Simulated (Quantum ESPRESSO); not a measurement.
A calculation with Quantum ESPRESSO 7.5 of TiClO (ASE script, structure from a CIF):

Contents of run.py:

```python
import numpy as np
from ase.calculators.espresso import Espresso, EspressoProfile
import spglib
from ase import Atoms
from ase.io import read

atoms = read('TiClO.cif')
cell, pos, num = spglib.standardize_cell((atoms.cell[:], atoms.get_scaled_positions(), atoms.numbers), to_primitive=True, symprec=1e-4)
atoms = Atoms(numbers=num, cell=cell, scaled_positions=pos, pbc=True)

input_data = {
    'control': {'calculation': 'scf', 'prefix': 'pwscf', 'outdir': './tmp', 'tprnfor': True, 'tstress': True, 'disk_io': 'nowf'},
    'system': {'ecutwfc': 55.0, 'ecutrho': 440.0, 'nbnd': 34, 'occupations': 'smearing', 'smearing': 'fd', 'degauss': 0.00367493},
    'electrons': {'conv_thr': 1.2e-09, 'electron_maxstep': 120, 'mixing_beta': 0.5},
}
pseudopotentials = {'O': 'O.pbe-n-kjpaw_psl.0.1.UPF', 'Cl': 'cl_pbe_v1.4.uspp.F.UPF', 'Ti': 'ti_pbe_v1.4.uspp.F.UPF'}
profile = EspressoProfile(command='mpirun -n 2 pw.x -nk 2', pseudo_dir='pseudo')
dft = Espresso(profile=profile, input_data=input_data, pseudopotentials=pseudopotentials, kpts=(8, 7, 4), koffset=(0, 0, 0))
atoms.calc = dft

print(f'energy {atoms.get_potential_energy():.8f} eV')
print('forces (eV/A)')
print(np.round(atoms.get_forces(), 6))
print('stress (eV/A^3, Voigt)')
print(np.round(atoms.get_stress(), 8))
print(f'Fermi level {dft.get_fermi_level():.4f} eV')
```

Contents of TiClO.cif:

```cif
data_TiClO
_cell_length_a 3.38000000
_cell_length_b 3.79000000
_cell_length_c 8.03000000
_cell_angle_alpha 90.00000000
_cell_angle_beta 90.00000000
_cell_angle_gamma 90.00000000
_space_group_name_H-M_alt 'Pmmn'
_space_group_name_Hall 'P 2 2ab -1ab'
_space_group_IT_number 59
loop_
_space_group_symop_operation_xyz
'x,y,z'
'-x,-y,z'
'x+1/2,-y+1/2,-z'
'-x+1/2,y+1/2,-z'
'-x+1/2,-y+1/2,-z'
'x+1/2,y+1/2,-z'
'-x,y,z'
'x,-y,z'
loop_
_atom_site_label
_atom_site_type_symbol
_atom_site_symmetry_multiplicity
_atom_site_Wyckoff_symbol
_atom_site_fract_x
_atom_site_fract_y
_atom_site_fract_z
_atom_site_occupancy
Ti1 Ti 2 b 0.5000000000 0.0000000000 0.8780000000 1
Cl1 Cl 2 a 0.0000000000 0.0000000000 0.6800000000 1
O1 O 2 a 0.0000000000 0.0000000000 0.0650000000 1
```

Potentials or basis: SSSP 1.3 efficiency PBE.

Run with:

```sh
$ OMP_NUM_THREADS=1 python run.py
```

Task: Write the same calculation in another form: native input, structure typed inline.

Result: As run:

The input pw.in:

```
&CONTROL
  calculation = 'scf'
  prefix = 'pwscf'
  outdir = './tmp'
  pseudo_dir = './pseudo'
  tprnfor = .true.
  tstress = .true.
  disk_io = 'nowf'
/
&SYSTEM
  ibrav = 0
  nat = 6
  ntyp = 3
  ecutwfc = 55
  ecutrho = 440
  nbnd = 34
  occupations = 'smearing'
  smearing = 'fd'
  degauss = 0.00367493
/
&ELECTRONS
  conv_thr = 1.2d-09
  electron_maxstep = 120
  mixing_beta = 0.5
/
ATOMIC_SPECIES
Ti    47.8670 ti_pbe_v1.4.uspp.F.UPF
Cl    35.4500 cl_pbe_v1.4.uspp.F.UPF
O     15.9990 O.pbe-n-kjpaw_psl.0.1.UPF
CELL_PARAMETERS angstrom
   3.3800000000    0.0000000000    0.0000000000
   0.0000000000    3.7900000000    0.0000000000
   0.0000000000    0.0000000000    8.0300000000
ATOMIC_POSITIONS crystal
Ti     0.5000000000    0.0000000000    0.8780000000
Ti     0.0000000000    0.5000000000    0.1220000000
Cl     0.0000000000    0.0000000000    0.6800000000
Cl     0.5000000000    0.5000000000    0.3200000000
O      0.0000000000    0.0000000000    0.0650000000
O      0.5000000000    0.5000000000    0.9350000000
K_POINTS automatic
8 7 4 0 0 0
```

Potentials or basis: SSSP 1.3 efficiency PBE.

The run is started by

```sh
$ OMP_NUM_THREADS=1 mpirun -n 2 pw.x -nk 2 -in pw.in > pw.out
```

Both were run:

|  | ASE script, structure from a CIF | native input, structure typed inline |
| --- | --- | --- |
| Pressure | 2.1 GPa | 2.1 GPa |
| Largest force | 1.685 eV/Å | 1.685 eV/Å |
| Band gap on the k mesh | none (metal or under the smearing width) | none (metal or under the smearing width) |

Keys that steer only the numerical path or the files written may differ.

Caveat: the cell's inner coordinates are idealised or old, which leaves forces on the atoms; this functional lacks dispersion, which binds the layers, so the pressure and a relaxed spacing across them are unreliable; semilocal functionals often make such compounds metallic where correlation or magnetic order opens a gap, which also shifts bond lengths.

Two timed runs behind this (PBE single point; inputs of 6 atoms) took 1.8 min of wall time each, on 2 MPI ranks of Arm Neoverse V1. The hosts were shared with other jobs, which can slow a run.
